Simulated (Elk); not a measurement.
SnS: equation of state with PBEsol

Crystal: SnS.

```
CELL_PARAMETERS angstrom
0.00000 2.90000 2.90000
2.90000 0.00000 2.90000
2.90000 2.90000 0.00000
ATOMIC_POSITIONS crystal
Sn 0.50000 0.50000 0.50000
S 0.00000 0.00000 0.00000
```

Measurements of this composition are mostly on another form, of space group No. 62.

- Program: Elk 11.2.3 (patched build)
- Task: equation of state
- Functional: PBEsol
- Potentials or basis: APW+lo converged
- rgkmax: 10
- k mesh: 8 × 8 × 8
- Occupations: fermi-dirac, width 0.05 eV
- Spin: no spin polarisation
- Local orbitals added to the species files: ["S d"]
- Muffin-tin radii: S 2.2, Sn 2.6 bohr
- gmaxvr: 20
- lmaxapw: 10
- lmaxo: 8
- nrmtscf: 1.5
- nxlo: 2
- lorbcnd: yes
- nempty: 8
- epspot: 1e-06
- epsengy: 1e-05
- maxscl: 120
- tforce: yes

```
Equilibrium volume                      : 23.64 Å³/atom
Bulk modulus                            : 61 GPa
Pressure derivative of the bulk modulus : 4.1
```

Energy against volume, from the lowest point:
```
volume (Å³/atom)  energy (meV/atom)
          22.926               3.89
          23.413               0.00
          23.901               0.15
          24.389               3.94
          24.877              11.01
          25.365              21.04
          25.852              33.73
```

All runs of the series together: 5.2 min on 2 threads of Arm Neoverse V1, on a shared host.
